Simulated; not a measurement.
## SnPt₃ (Pm-3m) under several functionals

Plane-wave DFT with scalar-relativistic PAW potentials. The same structure was relaxed (cell and atoms, symmetry kept) in separate runs at each level. No spin polarisation.

```csv
level,cutoff (eV),k mesh,V (Å³/atom),a (Å),B0 (GPa)
LDA,420,10×10×10,15.758,3.980,–
PBE+D3(BJ),420,10×10×10,16.186,4.015,–
PBE,420,10×10×10,16.738,4.061,–
```

**Question.** Where does r2SCAN (500 eV, k mesh 10×10×10) fall?

**Answer.** V (Å³/atom) 16.304, a (Å) 4.025, B0 (GPa) 221. Its volume is between those of PBE+D3(BJ) and PBE. The usual order of volumes, LDA < PBE, holds here (15.758, 16.738 Å³/atom). As a rule LDA overbinds; PBE's gradient term for exchange weakens bonds. Adding D3 to PBE changes the volume by -3.3 %; the term is attractive, so it pulls cells in. In metals the pairwise form ignores screening by the conduction electrons and often pulls in too far. r2SCAN lies 2.6 % under PBE in volume.

Spin–orbit coupling is left out, which can shift energies with elements as heavy as these.

Run times: 8 of the runs behind this (inputs of 4 atoms) took 8.2 to 43 s of wall time each (median 14 s), on one thread of Intel Xeon 6975P-C (Granite Rapids). The hosts were shared with other jobs. The program was a development build.
